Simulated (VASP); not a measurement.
# CeO (Fm-3m) in VASP: equation of state

How stiff is CeO in PBE, and what volume does it want? The cell is scaled to several volumes.

Everything below comes from runs of VASP 6.6.1. Logs are shortened: lines on timing, memory, paths and dates and some standing lists are left out, and cuts for length are marked.

**1. The structure**

Symmetry: Fm-3m, No. 225, cubic system. The conventional cell has a = 4.966 Å, b = 4.966 Å, c = 4.966 Å, α = 90.00°, β = 90.00°, γ = 90.00°. Around Ce (site symmetry m-3m) lie 6 O at 2.48 Å. Around O (site symmetry m-3m) lie 6 Ce at 2.48 Å.

The cell comes from a database or a generator and needn't be the stable form of this composition.

**2. Equation of state, PBE, collinear spin, ferromagnetic start, 14.39 Å³/atom (volume scaled by 0.94)**

Input file INCAR:

```
SYSTEM = CeO
PREC     = Accurate       ! precision mode
ENCUT    = 520            ! plane-wave cutoff, eV
EDIFF    = 1E-7           ! SCF threshold, eV
ISMEAR   = -1             ! smearing method
SIGMA    = 0.05           ! smearing width, eV
LREAL    = .False.        ! projectors in reciprocal space
LASPH    = .True.         ! aspherical terms in the spheres
NELM     = 120            ! most SCF steps
ALGO     = Normal         ! electronic algorithm
ISIF     = 2              ! what is computed and relaxed
LWAVE    = .False.        ! write WAVECAR
LCHARG   = .False.        ! write CHGCAR
ISPIN    = 2              ! spin polarisation
MAGMOM   = 1 0            ! initial moments
LORBIT   = 11             ! projections on sites
LMAXMIX  = 6              ! l up to which the mixer works
GGA      = PE             ! functional
NBANDS   = 20             ! bands
```

Input file KPOINTS:

```
regular mesh
0
Gamma
  9 9 9
  0 0 0
```

Input file POSCAR:

```
CeO
1.0
    0.0000000000      2.4324508628      2.4324508628
    2.4324508628      0.0000000000      2.4324508628
    2.4324508628      2.4324508628      0.0000000000
Ce O
1 1
Direct
    0.0000000000      0.0000000000      0.0000000000
    0.5000000000      0.5000000000      0.5000000000
```

Potentials or basis: VASP PAW PBE potentials, release 64 (Ce, O).

Started as:

```console
$ cat potpaw_PBE.64/Ce/POTCAR potpaw_PBE.64/O/POTCAR > POTCAR
$ mpirun -np 1 vasp_std > vasp.out
```

OUTCAR:

```text
SYSTEM = CeO
   PREC = Accurate
   ENCUT = 520
   EDIFF = 1E-7
   ISMEAR = -1
   LREAL = .False.
   LASPH = .True.
   NELM = 120
   ISIF = 2
   ISPIN = 2
   LORBIT = 11
   GGA = PE

 Found     35 irreducible k-points:

 Following reciprocal coordinates:
            Coordinates               Weight
  0.000000  0.000000  0.000000      1.000000
  0.111111  0.000000  0.000000      8.000000
  0.222222  0.000000  0.000000      8.000000
  0.333333  0.000000  0.000000      8.000000
  0.444444  0.000000  0.000000      8.000000
  0.111111  0.111111  0.000000      6.000000
   k-points           NKPTS =     35   k-points in BZ     NKDIM =     35   number of bands    NBANDS=     20
   number of dos      NEDOS =    301   number of ions     NIONS =      2
   total plane-waves  NPLWV =  21952
   dimension x,y,z NGX =    28 NGY =   28 NGZ =   28
   dimension x,y,z NGXF=    56 NGYF=   56 NGZF=   56
   ions per type =               1   1
   NGX,Y,Z   is equivalent  to a cutoff of  13.53, 13.53, 13.53 a.u.
   NGXF,Y,Z  is equivalent  to a cutoff of  27.06, 27.06, 27.06 a.u.
 SYSTEM =  CeO
   PREC   = accura    normal or accurate (medium, high low for compatibility)
   ISTART =      0    job   : 0-new  1-cont  2-samecut
   ICHARG =      2    charge: 1-file 2-atom 10-const
   ISPIN  =      2    spin polarized calculation?
   LNONCOLLINEAR =      F non collinear calculations
   LSORBIT =      F    spin-orbit coupling
   LASPH  =      T    aspherical Exc in radial PAW
   ENCUT  =  520.0 eV  38.22 Ry    6.18 a.u.   6.40  6.40  6.40*2*pi/ulx,y,z
   NELM   =    120;   NELMIN=  2; NELMDL= -5     # of ELM steps
   EDIFF  = 0.1E-06   stopping-criterion for ELM
   LREAL  =      F    real-space projection
   EDIFFG = 0.1E-05   stopping-criterion for IOM
   NSW    =      0    number of steps for IOM
   IBRION =     -1    ionic relax: 0-MD 1-quasi-New 2-CG
   NFREE  =      0    steps in history (QN), initial steepest desc. (CG)
   ISIF   =      2    stress and relaxation
   ISYM   =      2    0-nonsym 1-usesym 2-fastsym
   POTIM  = 0.5000    time-step for ionic-motion
   TEBEG  =    0.0;   TEEND  =   0.0 temperature during run
   PSTRESS=    0.0 pullay stress
   NELECT =      18.0000    total number of electrons
   NUPDOWN=      -1.0000    fix difference up-down
   EMIN   =  10.00;   EMAX   =-10.00  energy-range for DOS
   EFERMI =   0.00;   METHOD = LEGACY
   ISMEAR =    -1;   SIGMA  =   0.05  broadening in eV -4-tet -1-fermi 0-gaus
   EFERMI_NEDOS =   21; number of points for ismear=-14 and -15
   IALGO  =     38    algorithm
   IMIX   =      4    mixing-type and parameters
     AMIX     =   0.40;   BMIX     =  1.00
     AMIX_MAG =   1.60;   BMIX_MAG =  1.00
  volume/ion in A,a.u.               =      14.39        97.12
  Fermi-wavevector in a.u.,A,eV,Ry     =   1.399947  2.645516 26.665400  1.959852
  Thomas-Fermi vector in A             =   2.522956
   LORBIT       =     11    0 simple, 1 ext, 2 COOP (PROOUT), +10 PAW based schemes
   GGA     = PE    functional components
   LHFCALC =     F    Hartree Fock is set to
   AEXX    =    0.0000 exact exchange contribution
   IVDW    =     0    specifies the selected vdW correction
   LEPSILON=     F    determine dielectric tensor
   LRPA    =     F    only Hartree local field effects (RPA)
 spin polarized calculation
  energy-cutoff  :      520.00
  volume of cell :       28.78
 maximum number of plane-waves:       785
 NGX is ok and might be reduce to    28
   NGX = 13   NGY = 13   NGZ = 13

 number of electron      18.0000001 magnetization      -0.0004276

 number of electron      18.0000001 magnetization       0.0000231

 Free energy of the ion-electron system (eV)
  ---------------------------------------------------
  ext. energy  EPLUGINS =         0.00000000
  ---------------------------------------------------
  free energy    TOTEN  =       -16.57946465 eV

  energy without entropy =      -16.56413176  energy(sigma->0) =      -16.57179821

 E-fermi :  10.8504     XC(G=0): -12.1988

[... 65 lines left out ...]
  band No.  band energies     occupation
      1     -24.2007      1.00000
      2      -8.7106      1.00000
      3      -5.7686      1.00000
      4      -5.7686      1.00000
      5      -5.7686      1.00000
      6       5.8940      1.00000
[... 12 lines left out ...]
     19      12.5927      0.00000
     20      14.6239      0.00000

 k-point     2 :       0.1111    0.0000    0.0000
  band No.  band energies     occupation
      1     -24.1446      1.00000
      2      -9.0898      1.00000
      3      -5.7897      1.00000
      4      -5.7897      1.00000
      5      -5.5547      1.00000
      6       5.6041      1.00000
[... 12 lines left out ...]
     19      13.2361      0.00000
     20      15.2372      0.00000

 k-point     3 :       0.2222    0.0000    0.0000
  band No.  band energies     occupation
      1     -23.9971      1.00000
      2      -9.8871      1.00000
      3      -5.8415      1.00000
      4      -5.8415      1.00000
      5      -5.1775      1.00000
      6       4.9686      1.00000
[... 12 lines left out ...]
     19      14.8367      0.00000
     20      16.6342      0.00000

 k-point     4 :       0.3333    0.0000    0.0000
  band No.  band energies     occupation
      1     -23.8201      1.00000
      2     -10.6536      1.00000
      3      -5.8985      1.00000
      4      -5.8985      1.00000
      5      -4.8936      1.00000
      6       4.3477      1.00000
[... 12 lines left out ...]
     19      16.7510      0.00000
     20      18.2869      0.00000

 k-point     5 :       0.4444    0.0000    0.0000
  band No.  band energies     occupation
      1     -23.6991      1.00000
      2     -11.1104      1.00000
      3      -5.9346      1.00000
      4      -5.9346      1.00000
      5      -4.7548      1.00000
      6       3.9800      1.00000
[... 12 lines left out ...]
     19      18.1181      0.00000
     20      19.7169      0.00000

 k-point     6 :       0.1111    0.1111    0.0000
  band No.  band energies     occupation
      1     -24.1260      1.00000
      2      -9.1467      1.00000
      3      -5.8945      1.00000
      4      -5.8945      1.00000
      5      -5.3985      1.00000
      6       5.1286      1.00000
[... 12 lines left out ...]
     19      13.2018      0.00000
     20      14.9108      0.00000

 [... further k-points ...]

------------------------ aborting loop because EDIFF is reached ----------------------------------------

  FORCE on cell =-STRESS in cart. coord.  units (eV):
  Direction    XX          YY          ZZ          XY          YZ          ZX
  --------------------------------------------------------------------------------------
  -------------------------------------------------------------------------------------
  Total        2.2654923      2.2654923      2.2654923     -0.0000000     -0.0000000      0.0000000
  in kB      126.0987976    126.0987976    126.0987976     -0.0000000     -0.0000000      0.0000000
  external PRESSURE =     126.0987976 kB  Pullay stress =       0.0000000 kB

 VOLUME and BASIS-vectors are now :
 -----------------------------------------------------------------------------
  energy-cutoff  :      520.00
  volume of cell :       28.78
      direct lattice vectors                 reciprocal lattice vectors
     0.000000000  2.432450863  2.432450863    -0.205553998  0.205553998  0.205553998
     2.432450863  0.000000000  2.432450863     0.205553998 -0.205553998  0.205553998
     2.432450863  2.432450863  0.000000000     0.205553998  0.205553998 -0.205553998

 POSITION                                       TOTAL-FORCE (eV/Angst)
 -----------------------------------------------------------------------------------
      0.00000      0.00000      0.00000         0.000000      0.000000      0.000000
      2.43245      2.43245      2.43245        -0.000000     -0.000000     -0.000000
 -----------------------------------------------------------------------------------
    total drift:                                0.000000      0.000000      0.000000

  FREE ENERGIE OF THE ION-ELECTRON SYSTEM (eV)
  ---------------------------------------------------
  free  energy   TOTEN  =       -16.5794646520 eV

  energy  without entropy=      -16.5641317637  energy(sigma->0) =      -16.57179821

 total charge

# of ion       s       p       d       f       tot
--------------------------------------------------
    1        2.023   5.732   1.053   1.117   9.926
    2        1.572   3.450   0.000   0.000   5.022
--------------------------------------------------
tot          3.595   9.182   1.053   1.117  14.947

 magnetization (x)

# of ion       s       p       d       f       tot
--------------------------------------------------
    1        0.000   0.000   0.000   0.000   0.000
    2       -0.000  -0.000   0.000   0.000  -0.000
--------------------------------------------------
tot          0.000   0.000   0.000   0.000   0.000
```

Wall time 1.9 min (1 thread of AMD EPYC 7R43 (Zen 3), shared host); peak memory 0.17 GiB.

Results:

```yaml
Free_energy: -16.5795 eV
Pressure: 12.6 GPa
Band_gap_on_the_k_mesh: none (metal or under the smearing width)
Net_moment: 0.00 μB per cell
Valence_electrons_inside_the_program's_atomic_spheres: Ce 9.93; O 5.02
```

Caveat: the magnetic or orbital state may not be the lowest; spin-orbit coupling is left out, which moves the levels of the heavy elements; without U or exact exchange the f levels are misplaced, which can close gaps and shift moments and volumes.

**3. Equation of state, PBE, collinear spin, ferromagnetic start, 14.70 Å³/atom (volume scaled by 0.96)**

Input file INCAR:

```
SYSTEM = CeO
  ALGO = Normal
  EDIFF = 1E-7
  ENCUT = 520
  GGA = PE
  ISIF = 2
  ISMEAR = -1
  ISPIN = 2
  LASPH = .TRUE.
  LCHARG = .FALSE.
  LMAXMIX = 6
  LORBIT = 11
  LREAL = .FALSE.
  LWAVE = .FALSE.
  MAGMOM = 1 0
  NBANDS = 20
  NELM = 120
  PREC = Accurate
  SIGMA = 0.05
```

Input file KPOINTS:

```
k-points
0
G
  9 9 9
  0 0 0
```

Input file POSCAR:

```
CeO
1.0
    0.0000000000      2.4495813628      2.4495813628
    2.4495813628      0.0000000000      2.4495813628
    2.4495813628      2.4495813628      0.0000000000
Ce O
1 1
Direct
    0.0000000000      0.0000000000      0.0000000000
    0.5000000000      0.5000000000      0.5000000000
```

Potentials or basis: VASP PAW PBE potentials, release 64 (Ce, O).

Started as:

```console
$ cat potpaw_PBE.64/Ce/POTCAR potpaw_PBE.64/O/POTCAR > POTCAR
$ mpirun -np 1 vasp_std > vasp.out
```

Run time: 1.8 min. Hardware: 1 thread of AMD EPYC 7R43 (Zen 3), shared host; peak memory 0.17 GiB.

Results (log left out):

| Item | Value |
| --- | --- |
| Free energy | -16.6209 eV |
| Pressure | 8.5 GPa |
| Band gap on the k mesh | none (metal or under the smearing width) |
| Net moment | 0.00 μB per cell |
| Valence electrons inside the program's atomic spheres | Ce 9.89; O 5.01 |

Caveat: the magnetic or orbital state may not be the lowest; spin-orbit coupling is left out, which moves the levels of the heavy elements; without U or exact exchange the f levels are misplaced, which can close gaps and shift moments and volumes.

**4. Equation of state, PBE, collinear spin, ferromagnetic start, 15.00 Å³/atom (volume scaled by 0.98)**

Input file INCAR:

```
SYSTEM = CeO
ALGO = Normal
EDIFF = 1E-7
ENCUT = 520
GGA = PE
ISIF = 2
ISMEAR = -1
ISPIN = 2
LASPH = .TRUE.
LCHARG = .FALSE.
LMAXMIX = 6
LORBIT = 11
LREAL = .FALSE.
LWAVE = .FALSE.
MAGMOM = 1 0
NBANDS = 20
NELM = 150
PREC = Accurate
SIGMA = 0.05
```

KPOINTS is that of step 3.

Input file POSCAR:

```
CeO
1.0
    0.0000000000      2.4664755612      2.4664755612
    2.4664755612      0.0000000000      2.4664755612
    2.4664755612      2.4664755612      0.0000000000
Ce O
1 1
Direct
    0.0000000000      0.0000000000      0.0000000000
    0.5000000000      0.5000000000      0.5000000000
```

Started as:

```console
$ cat potpaw_PBE.64/Ce/POTCAR potpaw_PBE.64/O/POTCAR > POTCAR
$ mpirun -np 1 vasp_std > vasp.out
```

It took 2.1 min on 1 thread of AMD EPYC 7R43 (Zen 3), shared host; peak memory 0.17 GiB.

Results (log left out):

```yaml
Free_energy: -16.6478 eV
Pressure: 4.9 GPa
Band_gap_on_the_k_mesh: none (metal or under the smearing width)
Net_moment: 0.00 μB per cell
Valence_electrons_inside_the_program's_atomic_spheres: Ce 9.86; O 5.00
```

Caveat: the magnetic or orbital state may not be the lowest; spin-orbit coupling is left out, which moves the levels of the heavy elements; without U or exact exchange the f levels are misplaced, which can close gaps and shift moments and volumes.

**5. Equation of state, PBE, collinear spin, ferromagnetic start, 15.62 Å³/atom (volume scaled by 1.02)**

Input file INCAR:

```
  PREC = Accurate
  ENCUT = 520
  EDIFF = 1E-7
  ISMEAR = -1
  SIGMA = 0.05
  LREAL = False
  LASPH = True
  NELM = 120
  ALGO = Normal
  ISIF = 2
  LWAVE = False
  LCHARG = False
  ISPIN = 2
  MAGMOM = 1 0
  LORBIT = 11
  LMAXMIX = 6
  GGA = PE
  NBANDS = 20
```

Input file KPOINTS:

```
Automatic mesh
0
Gamma
  9 9 9
```

Input file POSCAR:

```
CeO
1.0
    0.0000000000      2.4995865668      2.4995865668
    2.4995865668      0.0000000000      2.4995865668
    2.4995865668      2.4995865668      0.0000000000
Ce O
1 1
Direct
    0.0000000000      0.0000000000      0.0000000000
    0.5000000000      0.5000000000      0.5000000000
```

Started as:

```console
$ cat potpaw_PBE.64/Ce/POTCAR potpaw_PBE.64/O/POTCAR > POTCAR
$ mpirun -np 1 vasp_std > vasp.out
```

Run time: 2.1 min. Hardware: 1 thread of AMD EPYC 7R43 (Zen 3), shared host; peak memory 0.16 GiB.

It converged, with:

```yaml
Free_energy: -16.6631 eV
Pressure: -1.3 GPa
Band_gap_on_the_k_mesh: none (metal or under the smearing width)
Net_moment: 0.00 μB per cell
Valence_electrons_inside_the_program's_atomic_spheres: Ce 9.80; O 4.98
```

Caveat: the magnetic or orbital state may not be the lowest; spin-orbit coupling is left out, which moves the levels of the heavy elements; without U or exact exchange the f levels are misplaced, which can close gaps and shift moments and volumes.

**6. Equation of state, PBE, collinear spin, ferromagnetic start, 15.92 Å³/atom (volume scaled by 1.04)**

Input file INCAR:

```
PREC     = Accurate       # precision mode
ENCUT    = 520            # plane-wave cutoff, eV
EDIFF    = 1E-7           # SCF threshold, eV
ISMEAR   = -1             # smearing method
SIGMA    = 0.05           # smearing width, eV
LREAL    = False          # projectors in reciprocal space
LASPH    = True           # aspherical terms in the spheres
NELM     = 150            # most SCF steps
ALGO     = Normal         # electronic algorithm
ISIF     = 2              # what is computed and relaxed
LWAVE    = False          # write WAVECAR
LCHARG   = False          # write CHGCAR
ISPIN    = 2              # spin polarisation
MAGMOM   = 1 0            # initial moments
LORBIT   = 11             # projections on sites
LMAXMIX  = 6              # l up to which the mixer works
GGA      = PE             # functional
NBANDS   = 20             # bands
```

Input file KPOINTS:

```
regular mesh
0
Gamma
  9 9 9
```

Input file POSCAR:

```
CeO
1.0
    0.0000000000      2.5158181032      2.5158181032
    2.5158181032      0.0000000000      2.5158181032
    2.5158181032      2.5158181032      0.0000000000
Ce O
1 1
Direct
    0.0000000000      0.0000000000      0.0000000000
    0.5000000000      0.5000000000      0.5000000000
```

Potentials or basis: VASP PAW PBE potentials, release 64 (Ce, O).

Started as:

```console
$ cat potpaw_PBE.64/Ce/POTCAR potpaw_PBE.64/O/POTCAR > POTCAR
$ mpirun -np 1 vasp_std > vasp.out
```

It took 2.1 min on 1 thread of AMD EPYC 7R43 (Zen 3), shared host; peak memory 0.17 GiB.

The run converged. Its results:

| Quantity | Value |
| --- | --- |
| Free energy | -16.6542 eV |
| Pressure | -3.9 GPa |
| Band gap on the k mesh | none (metal or under the smearing width) |
| Net moment | 0.00 μB per cell |
| Valence electrons inside the program's atomic spheres | Ce 9.78; O 4.97 |

Caveat: the magnetic or orbital state may not be the lowest; spin-orbit coupling is left out, which moves the levels of the heavy elements; without U or exact exchange the f levels are misplaced, which can close gaps and shift moments and volumes.

**7. Equation of state, PBE, collinear spin, ferromagnetic start, 16.23 Å³/atom (volume scaled by 1.06)**

Input file INCAR:

```
ALGO = Normal
EDIFF = 1E-7
ENCUT = 520
GGA = PE
ISIF = 2
ISMEAR = -1
ISPIN = 2
LASPH = True
LCHARG = False
LMAXMIX = 6
LORBIT = 11
LREAL = False
LWAVE = False
MAGMOM = 1 0
NBANDS = 20
NELM = 120
PREC = Accurate
SIGMA = 0.05
```

Input file KPOINTS:

```
k-points
0
Gamma
  9 9 9
```

Input file POSCAR:

```
CeO
1.0
    0.0000000000      2.5318428544      2.5318428544
    2.5318428544      0.0000000000      2.5318428544
    2.5318428544      2.5318428544      0.0000000000
Ce O
1 1
Direct
    0.0000000000      0.0000000000      0.0000000000
    0.5000000000      0.5000000000      0.5000000000
```

Started as:

```console
$ cat potpaw_PBE.64/Ce/POTCAR potpaw_PBE.64/O/POTCAR > POTCAR
$ mpirun -np 1 vasp_std > vasp.out
```

Run time: 1.9 min. Hardware: 1 thread of AMD EPYC 7R43 (Zen 3), shared host; peak memory 0.18 GiB.

It converged, with:

```yaml
Free_energy: -16.6360 eV
Pressure: -6.2 GPa
Band_gap_on_the_k_mesh: none (metal or under the smearing width)
Net_moment: 0.00 μB per cell
Valence_electrons_inside_the_program's_atomic_spheres: Ce 9.75; O 4.96
```

Caveat: the magnetic or orbital state may not be the lowest; spin-orbit coupling is left out, which moves the levels of the heavy elements; without U or exact exchange the f levels are misplaced, which can close gaps and shift moments and volumes.

**8. Equation of state, PBE, collinear spin, ferromagnetic start**

Potentials or basis: VASP PAW PBE potentials, release 64 (Ce, O).

No new run: the results of the series are fitted here.

Results:

* Equilibrium volume: 15.51 Å³/atom
* Bulk modulus: 145 GPa
* Pressure derivative of the bulk modulus: 4.6

Energy against volume, from the lowest point:
```csv
volume (Å³/atom),energy (meV/atom)
14.392,41.81
14.699,21.09
15.005,7.66
15.311,0.89
15.617,0.00
15.923,4.43
16.230,13.55
```

Caveat: the magnetic or orbital state may not be the lowest; spin-orbit coupling is left out, which moves the levels of the heavy elements; without U or exact exchange the f levels are misplaced, which can close gaps and shift moments and volumes. The state reached can hang on the start; a lower one may exist.
